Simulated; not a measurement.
## MnI2 under changes of volume

One of the cells (34.071 Å³/atom); the others are scaled copies at fixed shape and fractional positions:

```xyz
3
Lattice="4.1600 0.0000 0.0000 -2.0800 3.6027 0.0000 0.0000 0.0000 6.8200" Properties=species:S:1:pos:R:3 pbc="T T T"
I     2.0800    1.2009    5.1150
I     0.0000    2.4018    1.7050
Mn    0.0000    0.0000    0.0000
```

- Program: an electronic-structure code
- Functional: LDA
- Potentials or basis: built-in PAW
- Cutoff: 420 eV (not typed: the program's choice for these potentials)
- k mesh: 7 × 7 × 4
- Occupations: fermi-dirac, width 0.05 eV
- Spin: collinear spin, ferromagnetic start
- Starting moments: [0.0, 0.0, 4.0] μB

```csv
volume (Å³/atom),energy over the lowest point (meV/atom),pressure (GPa),gap on the mesh (eV),largest force (eV/Å)
32.026,0.00,-2.3,0.67,0.401
32.708,?,?,?,?
33.389,24.71,-3.5,0.82,0.579
34.071,40.56,-4.0,0.89,0.658
34.752,58.37,-4.4,0.95,0.730
35.433,77.89,-4.8,1.01,0.797
36.115,98.92,-5.1,1.06,0.858
```

**Question.** What does the run at 32.708 Å³/atom give?

**Answer.** Energy over the lowest point 11.09 meV/atom; pressure -2.9 GPa; gap on the mesh 0.75 eV; largest force 0.494 eV/Å.

Worked out: A Birch-Murnaghan fit of order 3 (a polynomial in V^(-2/3)) to the other rows has no minimum within the range. It gives 11.09 meV/atom at 32.708 Å³/atom, against the run's 11.09, and -dE/dV = -2.9 GPa, against -2.9. A parabola through the other rows of the gap, of slope 3.64 eV per unit of ln V there, gives 0.75 eV, against the run's 0.75.

Energies are extrapolated to zero smearing.

Caveats: odd divisions of the mesh miss points on the zone boundary, where band edges often lie, so the gap on the mesh can be too wide; spin-orbit coupling is left out, which moves the levels of the heavy elements; the cell's inner coordinates are idealised or old, which leaves forces on the atoms; the PAW data sets come from PBE, with cores solved anew for the run's functional, which leaves a small shift of forces and pressure.

A mesh can miss the band edges.

Run times: 7 timed runs behind this (LDA single point; inputs of 3 atoms) took 6.6 to 13 s of wall time each (median 8.7 s), on 2 threads of Intel Xeon at 2.7 GHz. Launch command: `dft run input.yaml --threads 2 --pin off --max-ram 5632MiB --backend cpu --events-out ev --progress --plain --runs-dir out`. The hosts were shared, and the program was a development build.
